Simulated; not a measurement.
A relaxation computed with an electronic-structure code, from input to last step.

```yaml
crystal:
  lattice:
    - [6.2458945477, 3.6060688985, 2.3708512724]
    - [-6.2458945477, 3.6060688985, 2.3708512724]
    - [0.0, -7.2121377969, 2.3708512724]
  atoms:
    - { symbol: Si, position: [0.21438067, 0.72974754, 0.94299769] }
    - { symbol: Si, position: [0.72974754, 0.94299769, 0.21438067] }
    - { symbol: Si, position: [0.78561933, 0.27025246, 0.05700231] }
    - { symbol: Si, position: [0.27025246, 0.05700231, 0.78561933] }
    - { symbol: Si, position: [0.94299769, 0.21438067, 0.72974754] }
    - { symbol: Si, position: [0.05700231, 0.78561933, 0.27025246] }
    - { symbol: O, position: [0.5369346, 0.22270739, 0.97002496] }
    - { symbol: O, position: [0.83420903, 0.1565717, 0.19610937] }
    - { symbol: O, position: [0.02997504, 0.4630654, 0.77729261] }
    - { symbol: O, position: [0.4630654, 0.77729261, 0.02997504] }
    - { symbol: O, position: [0.80389063, 0.16579097, 0.8434283] }
    - { symbol: O, position: [0.8434283, 0.80389063, 0.16579097] }
    - { symbol: O, position: [0.1565717, 0.19610937, 0.83420903] }
    - { symbol: O, position: [0.16579097, 0.8434283, 0.80389063] }
    - { symbol: O, position: [0.19610937, 0.83420903, 0.1565717] }
    - { symbol: O, position: [0.77729261, 0.02997504, 0.4630654] }
    - { symbol: O, position: [0.22270739, 0.97002496, 0.5369346] }
    - { symbol: O, position: [0.97002496, 0.5369346, 0.22270739] }
basis:
  ecutwfc: 420
kpoints:
  mp_grid: { grid: [6, 6, 6] }
hamiltonian:
  xc: lda
scf:
  occupations: { method: gaussian, width: 0.02 }
output:
  forces: true
  stress: true
  eigenvalues: true
relax:
  adjacent_minimum: "off"
  f_tol: 0.005
  max_steps: 80
  cell: { stress_tol: 0.05 }
```

```bash
dft run input.yaml --threads 4 --pin off --max-ram 10240MiB --backend cpu --events-out ev --progress --plain --runs-dir out
```

All numbers below come from DFT LDA, scalar-relativistic, plane waves, PAW.

Of 6 frames 6 are shown, positions in Å and forces in eV/Å; the SCF threshold varies from step to step. Steps run on the plane waves of an earlier cell, with a Pulay correction in the pressure. The basis is chosen afresh for the last frame, the zero of the energies, and at times for earlier ones too; energy and pressure can step there, also at an unchanged geometry. Where two frames share a geometry here, they differ by under 2 meV/atom and 0.3 GPa.

```xyz
18
Lattice="6.2459 3.6061 2.3709 -6.2459 3.6061 2.3709 0.0000 -7.2121 2.3709" Properties=species:S:1:pos:R:3:forces:R:3 pbc="T T T" step=1 free_energy_over_end_meV_per_atom=0.67 pressure_GPa=-1.26
Si   -3.2189   -3.3964    4.4741    0.0031   -0.0331    0.0167
Si   -1.3319    4.4859    4.4741   -0.0302    0.0139    0.0167
Si    3.2189    3.3964    2.6385   -0.0031    0.0331   -0.0167
Si    1.3319   -4.4859    2.6385    0.0302   -0.0139   -0.0167
Si    4.5509   -1.0895    4.4741    0.0271    0.0192    0.0167
Si   -4.5509    1.0895    2.6385   -0.0271   -0.0192   -0.0167
O     1.9626   -4.2566    4.1008    0.0338    0.0224   -0.0676
O     4.2325    2.1585    2.8139   -0.0276    0.0002   -0.0634
O    -2.7050   -3.8280    3.0118    0.0363   -0.0181    0.0676
O    -1.9626    4.2566    3.0118   -0.0338   -0.0224    0.0676
O     3.9855   -2.5862    4.2986   -0.0136    0.0240    0.0634
O     0.2469    4.7446    4.2986   -0.0140   -0.0238    0.0634
O    -0.2469   -4.7446    2.8139    0.0140    0.0238   -0.0634
O    -4.2325   -2.1585    4.2986    0.0276   -0.0002    0.0634
O    -3.9855    2.5862    2.8139    0.0136   -0.0240   -0.0634
O     4.6677   -0.4286    3.0118   -0.0025    0.0405    0.0676
O    -4.6677    0.4286    4.1008    0.0025   -0.0405   -0.0676
O     2.7050    3.8280    4.1008   -0.0363    0.0181   -0.0676
18
Lattice="6.2370 3.6009 2.3677 -6.2370 3.6009 2.3677 0.0000 -7.2018 2.3677" Properties=species:S:1:pos:R:3:forces:R:3 pbc="T T T" step=2 free_energy_over_end_meV_per_atom=-0.07 pressure_GPa=-0.65
Si   -3.2143   -3.3925    4.4693    0.0029   -0.0254    0.0140
Si   -1.3308    4.4799    4.4693   -0.0235    0.0102    0.0140
Si    3.2143    3.3925    2.6338   -0.0029    0.0254   -0.0140
Si    1.3308   -4.4799    2.6338    0.0235   -0.0102   -0.0140
Si    4.5451   -1.0874    4.4693    0.0205    0.0152    0.0140
Si   -4.5451    1.0874    2.6338   -0.0205   -0.0152   -0.0140
O     1.9599   -4.2503    4.0942    0.0220    0.0151   -0.0343
O     4.2263    2.1563    2.8111   -0.0078   -0.0091   -0.0298
O    -2.7009   -3.8225    3.0090    0.0240   -0.0115    0.0343
O    -1.9599    4.2503    3.0090   -0.0220   -0.0151    0.0343
O     3.9806   -2.5819    4.2920   -0.0118    0.0022    0.0298
O     0.2457    4.7382    4.2920    0.0040   -0.0113    0.0298
O    -0.2457   -4.7382    2.8111   -0.0040    0.0113   -0.0298
O    -4.2263   -2.1563    4.2920    0.0078    0.0091    0.0298
O    -3.9806    2.5819    2.8111    0.0118   -0.0022   -0.0298
O     4.6608   -0.4278    3.0090   -0.0021    0.0266    0.0343
O    -4.6608    0.4278    4.0942    0.0021   -0.0266   -0.0343
O     2.7009    3.8225    4.0942   -0.0240    0.0115   -0.0343
18
Lattice="6.2275 3.5954 2.3647 -6.2275 3.5954 2.3647 0.0000 -7.1909 2.3647" Properties=species:S:1:pos:R:3:forces:R:3 pbc="T T T" step=3 free_energy_over_end_meV_per_atom=-0.53 pressure_GPa=0.02
Si   -3.2095   -3.3888    4.4655    0.0010   -0.0070    0.0024
Si   -1.3300    4.4739    4.4655   -0.0065    0.0026    0.0024
Si    3.2095    3.3888    2.6286   -0.0010    0.0070   -0.0024
Si    1.3300   -4.4739    2.6286    0.0065   -0.0026   -0.0024
Si    4.5395   -1.0851    4.4655    0.0055    0.0043    0.0024
Si   -4.5395    1.0851    2.6286   -0.0055   -0.0043   -0.0024
O     1.9576   -4.2432    4.0867    0.0054    0.0046   -0.0023
O     4.2197    2.1543    2.8087    0.0055   -0.0060    0.0086
O    -2.6959   -3.8169    3.0073    0.0067   -0.0023    0.0023
O    -1.9576    4.2432    3.0073   -0.0054   -0.0046    0.0023
O     3.9755   -2.5772    4.2854   -0.0024   -0.0077   -0.0086
O     0.2441    4.7315    4.2854    0.0079    0.0018   -0.0086
O    -0.2441   -4.7315    2.8087   -0.0079   -0.0018    0.0086
O    -4.2197   -2.1543    4.2854   -0.0055    0.0060   -0.0086
O    -3.9755    2.5772    2.8087    0.0024    0.0077    0.0086
O     4.6535   -0.4263    3.0073   -0.0013    0.0070    0.0023
O    -4.6535    0.4263    4.0867    0.0013   -0.0070   -0.0023
O     2.6959    3.8169    4.0867   -0.0067    0.0023   -0.0023
18
Lattice="6.2345 3.5995 2.3671 -6.2345 3.5995 2.3671 0.0000 -7.1990 2.3671" Properties=species:S:1:pos:R:3:forces:R:3 pbc="T T T" step=4 free_energy_over_end_meV_per_atom=-0.36 pressure_GPa=0.00
Si   -3.2174   -3.3997    4.4793   -0.0084   -0.0001    0.0035
Si   -1.3356    4.4862    4.4793    0.0041    0.0073    0.0035
Si    3.2174    3.3997    2.6221    0.0084    0.0001   -0.0035
Si    1.3356   -4.4862    2.6221   -0.0041   -0.0073   -0.0035
Si    4.5529   -1.0864    4.4793    0.0043   -0.0072    0.0035
Si   -4.5529    1.0864    2.6221   -0.0043    0.0072   -0.0035
O     1.9760   -4.2469    4.0727   -0.0021    0.0026    0.0003
O     4.2267    2.1663    2.8189   -0.0004   -0.0018    0.0017
O    -2.6899   -3.8348    3.0286    0.0012    0.0031   -0.0003
O    -1.9760    4.2469    3.0286    0.0021   -0.0026   -0.0003
O     3.9894   -2.5773    4.2825   -0.0018   -0.0006   -0.0017
O     0.2373    4.7436    4.2825    0.0014   -0.0012   -0.0017
O    -0.2373   -4.7436    2.8189   -0.0014    0.0012    0.0017
O    -4.2267   -2.1663    4.2825    0.0004    0.0018   -0.0017
O    -3.9894    2.5773    2.8189    0.0018    0.0006    0.0017
O     4.6660   -0.4122    3.0286   -0.0032   -0.0005   -0.0003
O    -4.6660    0.4122    4.0727    0.0032    0.0005    0.0003
O     2.6899    3.8348    4.0727   -0.0012   -0.0031    0.0003
18
Lattice="6.2350 3.5998 2.3677 -6.2350 3.5998 2.3677 0.0000 -7.1996 2.3677" Properties=species:S:1:pos:R:3:forces:R:3 pbc="T T T" step=5 free_energy_over_end_meV_per_atom=-0.33 pressure_GPa=0.00
Si   -3.2181   -3.4006    4.4816    0.0030   -0.0003   -0.0008
Si   -1.3360    4.4872    4.4816   -0.0018   -0.0024   -0.0008
Si    3.2181    3.4006    2.6214   -0.0030    0.0003    0.0008
Si    1.3360   -4.4872    2.6214    0.0018    0.0024    0.0008
Si    4.5541   -1.0866    4.4816   -0.0012    0.0028   -0.0008
Si   -4.5541    1.0866    2.6214    0.0012   -0.0028    0.0008
O     1.9775   -4.2466    4.0715    0.0003    0.0001   -0.0005
O     4.2271    2.1673    2.8201    0.0006    0.0005    0.0008
O    -2.6889   -3.8359    3.0315    0.0002   -0.0002    0.0005
O    -1.9775    4.2466    3.0315   -0.0003   -0.0001    0.0005
O     3.9905   -2.5771    4.2829    0.0007   -0.0003   -0.0008
O     0.2366    4.7444    4.2829   -0.0001    0.0007   -0.0008
O    -0.2366   -4.7444    2.8201    0.0001   -0.0007    0.0008
O    -4.2271   -2.1673    4.2829   -0.0006   -0.0005   -0.0008
O    -3.9905    2.5771    2.8201   -0.0007    0.0003    0.0008
O     4.6664   -0.4107    3.0315    0.0001    0.0003    0.0005
O    -4.6664    0.4107    4.0715   -0.0001   -0.0003   -0.0005
O     2.6889    3.8359    4.0715   -0.0002    0.0002   -0.0005
18
Lattice="6.2350 3.5998 2.3677 -6.2350 3.5998 2.3677 0.0000 -7.1996 2.3677" Properties=species:S:1:pos:R:3:forces:R:3 pbc="T T T" step=6 free_energy_over_end_meV_per_atom=0.00 pressure_GPa=-0.03
Si   -3.2181   -3.4006    4.4816    0.0030   -0.0003   -0.0008
Si   -1.3360    4.4872    4.4816   -0.0018   -0.0025   -0.0008
Si    3.2181    3.4006    2.6214   -0.0030    0.0003    0.0008
Si    1.3360   -4.4872    2.6214    0.0018    0.0025    0.0008
Si    4.5541   -1.0866    4.4816   -0.0012    0.0028   -0.0008
Si   -4.5541    1.0866    2.6214    0.0012   -0.0028    0.0008
O     1.9775   -4.2466    4.0715    0.0003    0.0001   -0.0005
O     4.2271    2.1673    2.8201    0.0006    0.0005    0.0007
O    -2.6889   -3.8359    3.0315    0.0002   -0.0002    0.0005
O    -1.9775    4.2466    3.0315   -0.0003   -0.0001    0.0005
O     3.9905   -2.5771    4.2829    0.0007   -0.0003   -0.0007
O     0.2366    4.7444    4.2829   -0.0001    0.0007   -0.0007
O    -0.2366   -4.7444    2.8201    0.0001   -0.0007    0.0007
O    -4.2271   -2.1673    4.2829   -0.0006   -0.0005   -0.0007
O    -3.9905    2.5771    2.8201   -0.0007    0.0003    0.0007
O     4.6664   -0.4107    3.0315    0.0001    0.0003    0.0005
O    -4.6664    0.4107    4.0715   -0.0001   -0.0003   -0.0005
O     2.6889    3.8359    4.0715   -0.0002    0.0002   -0.0005
```

The run took 41 s on 4 threads of Intel(R) Xeon(R) 6975P-C (Granite Rapids), on a shared host, peak memory 1.2 GiB.